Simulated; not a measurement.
# NbN: stress in a strained cell

NbN is deformed so: x and y strained by -3 %, z held. What stress and forces result, by LAPW, PAW and all-electron datasets made for the crystal?

Computed with an electronic-structure code (DFT PBE, scalar-relativistic, unless a step's input says otherwise).

## Step 1: The system as given

It takes space group P-6m2 (No. 187, hexagonal). Conventional cell: a = 2.940 Å, b = 2.940 Å, c = 2.790 Å, α = 90.00°, β = 90.00°, γ = 120.00°. Nb (site symmetry -6m2) is surrounded by 6 N at 2.20 Å. N (site symmetry -6m2) has 6 Nb at 2.20 Å as nearest neighbours.

As a file:

```
CELL_PARAMETERS angstrom
2.94000 0.00000 0.00000
-1.47000 2.54611 0.00000
0.00000 0.00000 2.79000
ATOMIC_POSITIONS crystal
Nb 0.00000 0.00000 0.50000
N 0.66667 0.33333 0.00000
```

Atoms are numbered in the order of the input: Nb1, N2.

## Step 2: After the deformation

Space group P-6m2 before, P-6m2 after.

## Step 3: LAPW, all electrons

The input, input.yaml:

```yaml
crystal:
  lattice:
    - [2.8517980313, 0.0, 0.0]
    - [-1.4258990156, 2.4697295416, 0.0]
    - [0.0, 0.0, 2.79]
  atoms:
    - { symbol: Nb, position: [0.0, 0.0, 0.5] }
    - { symbol: "N", position: [0.6666666667, 0.3333333333, 0.0] }
kpoints:
  mp_grid: { grid: [16, 16, 15] }
scf:
  occupations: { method: fermi_dirac, width: 0.05 }
hamiltonian:
  xc: pbe
  pseudopotentials: { kind: all_electron, lapw: { basis_error: 0.00025 } }
output:
  forces: true
  stress: true
  eigenvalues: true
```

The program printed (excerpt; [...] marks lines left out):

```text
LAPW: plane waves up to 9.947 Å⁻¹, error target 2.5e-4 eV per atom; small_component_spin mean_spin; N in spheres of 0.986 Å, 7 of its electrons in bands, Dirac shells []; Nb in spheres of 1.172 Å, 31 of its electrons in bands, Dirac shells []
[...]
Pseudopotentials: kind: all_electron
Pseudopotential: Nb, LAPW, valence charge 31, Koelling and Harmon's equation, gaussian nucleus
Pseudopotential: N, LAPW, valence charge 7, Koelling and Harmon's equation, gaussian nucleus
Functional definition: PBE
[...]
Crystal: 2 atoms, lattice volume = 19.650 Å³
Basis set: ecut = 376.98265983212764 eV, 327 PW (Γ), exchange–correlation at level 2
Bands: 23, of which v1, the nominal top of the filled ones, is band 19 counted from 1 (18 counted from 0)
Symmetry: 12 space group operations
Space group: P-6m2 (ITA 187), of the structure as read, at distance tolerance 2.7e-5 Å
k-points: 240 of 3840 (time reversal used)
[...]
SCF iter   1: F=—  HF=-105440.644729 eV  |F-HF|=—  |Δ(HF+E_count)|=         —  Δρ=1.64e-1  dr2=5.98e0  ethr=1.57e-2  ⟨swp⟩=2.0  Hψ=36910  notcnv=0
[...]
the basis was enlarged: its passes take 729.5 KiB over the memory plan, 1 of 1 planned eigensolver slots
[...]
SCF iter   7: F=-105437.862102 eV  HF=-105437.862102 eV  |F-HF|=1.89e-10  |Δ(HF+E_count)|=   1.40e-8  Δρ=7.68e-6  dr2=7.07e-9  ethr=6.63e-10  ⟨swp⟩=2.7  Hψ=17254  notcnv=0
[...]
SCF converged after 7 iterations
Free energy (F): -105437.862102 eV
[...]
E sigma→0 (E₀):  -105437.861080 eV
Entropy (-TS):   -0.002045 eV (-1.022 meV/atom)
Fermi energy:    23.427765 eV
[...]
--- Forces (eV/Å), atoms counted from 1 ---
  atom   1  Nb    -0.00000000    -0.00000000     0.00000000
  atom   2  N      0.00000000     0.00000000     0.00000000
[...]
--- Stress (GPa, compression-positive) ---
       41.918336       0.000000       0.000000
        0.000000      41.918336       0.000000
        0.000000       0.000000      43.704353
  P = ⅓ Tr σ = 42.5137 GPa (425.137 kbar)
--- Band table (eV; the first three rows and the last of 240) ---
  k-point 0: bands = ["-411.9837", "-353.9240", "-319.8713", "-319.8646", "-319.8646", "-169.4653", "-169.4653", "-169.4451", "-169.4451", "-169.4385", "-32.0506", "-7.6912", "-7.3946", "-7.3946", "6.0798", "18.6806", "18.6806", "19.0416", "20.8432", "27.0253", "27.0253", "27.1257", "27.1257"]
[...]
```

It took 37 s on 1 thread, shared host.

Read from it: pressure 42.51 GPa; no gap.

## Step 4: PAW with frozen cores

Edit input.yaml of step 3 so:

```diff
@@ -14,3 +14,3 @@
   xc: pbe
-  pseudopotentials: { kind: all_electron, lapw: { basis_error: 0.00025 } }
+  pseudopotentials: { kind: paw }
 output:
@@ -19 +19,2 @@
   eigenvalues: true
+  efg: { contact_densities: true }
```

The program printed (excerpt; [...] marks lines left out):

```text
Nb: output.efg is read without spin–orbit coupling, which moves field gradients at and beside such atoms by some per cent and up to a factor of two; PAW files take it under magnetization.noncollinear and magnetization.spin_orbit
[...]
Pseudopotentials: kind: paw
Pseudopotential: Nb, paw, valence charge 13, recommended cutoff 420 eV (normal)
Pseudopotential: N, paw, valence charge 5, recommended cutoff 420 eV (normal)
[... 1 set-up line as earlier in the session ...]
[...]
Crystal: 2 atoms, lattice volume = 19.650 Å³
Basis set: ecut = 420 eV, 405 PW (Γ), exchange–correlation on 40×40×40 points (8 copies of the dense FFT grid, shifted against one another)
Bands: 13, of which v1, the nominal top of the filled ones, is band 9 counted from 1 (8 counted from 0)
[... 2 set-up lines as earlier in the session ...]
[...]
Fermi energy:    21.397895 eV
[...]
--- Forces (eV/Å), atoms counted from 1 ---
  atom   1  Nb    -0.00000000    -0.00000000     0.00000000
  atom   2  N     -0.00000000    -0.00000000     0.00000000
[...]
--- Stress (GPa, compression-positive) ---
       41.867821       0.000000       0.000000
        0.000000      41.867821       0.000000
        0.000000       0.000000      43.676933
  P = ⅓ Tr σ = 42.4709 GPa (424.709 kbar)
--- PAW observables at the nuclei: V_zz in 10²¹ V/m², potentials from the cell's mean, atoms counted from 1 ---
  atom   1  Nb V_zz =    -0.269703   η = 0.0000   by run symmetry: allowed
            electrostatic potential = -6147.944395 V   contact ρ = 540911.629541 e/Å³
  atom   2  N  V_zz =    -0.154635   η = 0.0000   by run symmetry: allowed
            electrostatic potential = -527.909019 V   contact ρ = 1414.580826 e/Å³
--- Band table (eV; the first three rows and the last of 240) ---
  k-point 0: bands = ["-34.0782", "-9.7222", "-9.4243", "-9.4243", "4.0473", "16.6468", "16.6468", "17.0124", "18.8102", "24.9911", "24.9911", "25.0912", "25.0912"]
[...]
```

Wall time 3.9 s (1 thread, shared host).

In short: pressure 42.47 GPa; no gap; Vzz Nb1 -0.27 (η = 0.00), N2 -0.15 (η = 0.00) (10²¹ V/m²).

## Step 5: All-electron PAW on datasets made for the crystal

Edit input.yaml of step 4 so:

```diff
@@ -14,3 +14,3 @@
   xc: pbe
-  pseudopotentials: { kind: paw }
+  pseudopotentials: { kind: all_electron, datasets: crystal }
 output:
```

The program printed (excerpt; [...] marks lines left out):

```text
[...]
band count auto-derived: 15 (N_el = 18.0; filled up to band 9; 13 by the electrons, moments and atoms)
Nb: output.efg is read without spin–orbit coupling, which moves field gradients at and beside such atoms by some per cent and up to a factor of two; PAW files take it under magnetization.noncollinear and magnetization.spin_orbit
[...]
[... 1 set-up line as earlier in the session ...]
Pseudopotential: Nb, paw, valence charge 13, recommended cutoff 380 eV (normal), Koelling and Harmon's equation, gaussian nucleus
Pseudopotential: N, paw, valence charge 5, recommended cutoff 380 eV (normal), Koelling and Harmon's equation, gaussian nucleus
[... 1 set-up line as earlier in the session ...]
[...]
Crystal: 2 atoms, lattice volume = 19.650 Å³
Basis set: ecut = 380 eV, 327 PW (Γ), exchange–correlation on 40×40×36 points (8 copies of the dense FFT grid, shifted against one another)
[...]
--- Forces (eV/Å), atoms counted from 1 ---
  atom   1  Nb    -0.00000000    -0.00000000     0.00000000
  atom   2  N      0.00000000    -0.00000000     0.00000000
[...]
--- Stress (GPa, compression-positive) ---
       41.921570       0.000000       0.000000
        0.000000      41.921570       0.000000
        0.000000       0.000000      43.708661
  P = ⅓ Tr σ = 42.5173 GPa (425.173 kbar)
--- PAW observables at the nuclei: V_zz in 10²¹ V/m², potentials from the cell's mean, atoms counted from 1 ---
  atom   1  Nb V_zz =    -0.380191   η = 0.0000   by run symmetry: allowed
            electrostatic potential = -6147.923713 V   contact ρ = 540971.365639 e/Å³
  atom   2  N  V_zz =    -0.167498   η = 0.0000   by run symmetry: allowed
            electrostatic potential = -527.932081 V   contact ρ = 1414.843574 e/Å³
--- Band table (eV; the first three rows and the last of 240) ---
  k-point 0: bands = ["-32.0504", "-7.6910", "-7.3944", "-7.3944", "6.0798", "18.6807", "18.6807", "19.0416", "20.8433", "27.0253", "27.0253", "27.1259", "27.1259"]
[...]
```

Wall time 18 s (1 thread, shared host).

In short: pressure 42.52 GPa; no gap; Vzz Nb1 -0.38 (η = 0.00), N2 -0.17 (η = 0.00) (10²¹ V/m²).

## Step 6: Stress and forces compared

Stress (GPa, compression positive):

```tsv
method	xx	yy	zz	yz	xz	xy
LAPW	41.92	41.92	43.70	0.00	0.00	0.00
PAW	41.87	41.87	43.68	0.00	0.00	0.00
crystal datasets	41.92	41.92	43.71	0.00	0.00	0.00
```

| method | pressure (GPa) | Vzz Nb1 (10²¹ V/m²) | Vzz N2 (10²¹ V/m²) | SCF cycles, all passes | time |
| --- | --- | --- | --- | --- | --- |
| LAPW | 42.51 | – | – | 7 | 37 s |
| PAW | 42.47 | -0.27 | -0.15 | 6 | 3.9 s |
| crystal datasets | 42.52 | -0.38 | -0.17 | 8 | 18 s |

## Step 7: What came out

| quantity | value |
| --- | --- |
| pressure | LAPW 42.51, PAW 42.47, crystal datasets 42.52 GPa |
| largest shear or deviatoric stress (LAPW) | 1.19 GPa |

**Reading.** The largest part of the stress beyond the pressure is 1.19 GPa in size, in the zz component; the atoms are carried along and not relaxed. No run of the undeformed cell stands beside it, so the pressure holds what the given cell had before the change. PAW: stress within 0.05 GPa of LAPW. Crystal datasets: stress within 0.01 GPa of LAPW.
